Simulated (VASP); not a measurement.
Here is a VASP 6.6.1 calculation.

The input INCAR:

```
SYSTEM = P2W
ALGO = Fast
EDIFF = 1E-6
ENCUT = 520
GGA = PE
ISIF = 2
ISMEAR = 0
LASPH = .TRUE.
LCHARG = .TRUE.
LELF = .TRUE.
LREAL = .FALSE.
LVHAR = .TRUE.
LWAVE = .FALSE.
NBANDS = 33
NELM = 100
PREC = Accurate
SIGMA = 0.1
```

The input KPOINTS:

```
k-points
0
G
  12 12 8
  0 0 0
```

File POSCAR:

```
P2W
1.0
    1.5933669832     -5.6065488546      0.0000000000
    1.5933669832      5.6065488546      0.0000000000
    0.0000000000      0.0000000000      5.0051530776
P W
4 2
Direct
    0.5696145756      0.4303854244      0.3828106233
    0.4303854244      0.5696145756      0.8828106233
    0.7017865952      0.2982134048      0.7000215162
    0.2982134048      0.7017865952      0.2000215162
    0.9067326770      0.0932673230      0.5001678606
    0.0932673230      0.9067326770      0.0001678606
```

Potentials or basis: VASP PAW PBE potentials, release 64 (P, W_sv).

Command:

```sh
$ cat potpaw_PBE.64/P/POTCAR potpaw_PBE.64/W_sv/POTCAR > POTCAR
$ mpirun -np 1 vasp_std > vasp.out
```

**Question.** What does it give for the largest force?

**Answer.** 0.042 eV/Å.

**Question.** Predict the band gap on the k mesh.

**Answer.** None (metal or under the smearing width).

Stress tensor (GPa, compression positive):
```
 0.12  0.00  0.00
 0.00 -0.04  0.00
 0.00  0.00 -0.10
```

Spin-orbit coupling is left out, which matters for the levels of W.

Timing: the PBE single point behind this (6 atoms in its input) needed 13 min (wall time) on one MPI rank of AMD EPYC 9R45 (Zen 5). The host was shared with other jobs, which can slow a run.
